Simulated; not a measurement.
## Relaxing AlO₂

These are results of DFT PBE, scalar-relativistic, plane waves, PAW, not measurements. Settings: 420 eV cutoff, 8×4×8 k-mesh, Gaussian smearing of 0.10 eV, collinear spin.

What was changed in SiO2: Si → Al on all its sites, cell and atoms relaxed.

Command:

```bash
dft run input.yaml --threads 2 --pin off --max-ram 5120MiB --backend cpu --events-out ev --progress --plain --runs-dir out
```

Input:

```yaml
crystal:
  lattice:
    - [5.668359826, 0.0, -0.0263868322]
    - [0.0, 9.29536519, 0.0]
    - [-2.811174147, 0.0, 4.9966565856]
  atoms:
    - { symbol: Al, position: [0.6597044678, 0.9394295924, 0.330635072] }
    - { symbol: Al, position: [0.3402955322, 0.4394295924, 0.669364928] }
    - { symbol: Al, position: [0.3291685466, 0.0630664921, 0.6695334158] }
    - { symbol: Al, position: [0.6708314534, 0.5630664921, 0.3304665842] }
    - { symbol: O, position: [0.9930799037, 0.0034099, 0.4999570398], spin: 0.45 }
    - { symbol: O, position: [0.0069200963, 0.5034099, 0.5000429602], spin: 0.45 }
    - { symbol: O, position: [0.4927223484, 0.0012361797, 0.000105687], spin: 0.43 }
    - { symbol: O, position: [0.5069271949, 0.499115338, 0.4999039664], spin: 0.45 }
    - { symbol: O, position: [0.3360376267, 0.2512434979, 0.6720578437], spin: 0.46 }
    - { symbol: O, position: [0.5072776516, 0.5012361797, 0.999894313], spin: 0.43 }
    - { symbol: O, position: [0.4930728051, 0.999115338, 0.5000960336], spin: 0.45 }
    - { symbol: O, position: [0.6639623733, 0.7512434979, 0.3279421563], spin: 0.46 }
basis:
  ecutwfc: 420
kpoints:
  mp_grid: { grid: [8, 4, 8] }
hamiltonian:
  xc: pbe
scf:
  occupations: { method: gaussian, width: 0.1 }
output:
  forces: true
  stress: true
  eigenvalues: true
  populations: true
magnetization:
  spin_polarized: true
relax:
  adjacent_minimum: "off"
  f_tol: 0.01
  max_steps: 60
  cell: { stress_tol: 0.1 }
```

F is the free energy. Steps run on the plane waves of an earlier cell, but the last one, and at times one on the way, on a freshly chosen basis, so a repeated geometry can differ a little in energy.

Steps:

```
step F − F(1) (eV) largest force component (eV/Å) V (Å³/atom) P (GPa)
   1         0.0000                           0.022       21.882    -0.13
   2        -0.0008                           0.021       21.867    -0.07
   3        -0.0020                           0.005       21.857    -0.01
   4        -0.0022                           0.005       21.855     0.00
   5        -0.0018                           0.005       21.855     0.00
```

Relaxed structure:

```cif
data_structure
_symmetry_space_group_name_H-M 'P 1'
_symmetry_Int_Tables_number 1
_cell_length_a 5.6911
_cell_length_b 9.3106
_cell_length_c 5.7091
_cell_angle_alpha 90.000
_cell_angle_beta 119.896
_cell_angle_gamma 90.000
_cell_volume 262.26
loop_
_atom_site_label
_atom_site_type_symbol
_atom_site_fract_x
_atom_site_fract_y
_atom_site_fract_z
_atom_site_occupancy
Al1 Al 0.66458 0.93887 0.33262 1
Al2 Al 0.33542 0.43887 0.66738 1
Al3 Al 0.33199 0.06363 0.66742 1
Al4 Al 0.66801 0.56363 0.33258 1
O1 O 0.99774 0.00209 0.50003 1
O2 O 0.00226 0.50209 0.49997 1
O3 O 0.49762 0.00125 0.00003 1
O4 O 0.50227 0.50041 0.49998 1
O5 O 0.33398 0.25125 0.66794 1
O6 O 0.50238 0.50125 0.99997 1
O7 O 0.49773 0.00041 0.50002 1
O8 O 0.66602 0.75125 0.33206 1
```

Symmetry: C222_1, No. 20, orthorhombic system. The conventional cell has a = 5.691 Å, b = 9.899 Å, c = 9.311 Å, α = 90.00°, β = 90.00°, γ = 90.00°. Al (site symmetry 1) has 4 O at 1.75 Å as nearest neighbours. O (site symmetry 1) has 2 Al at 1.75 Å as nearest neighbours. O (site symmetry 2) is surrounded by 2 Al at 1.75 Å. O (site symmetry 2) has 2 Al at 1.75 Å as nearest neighbours.

The run converged. Time: 11 min on 2 threads of Arm Neoverse V2, on a shared host, peak memory 1.7 GiB.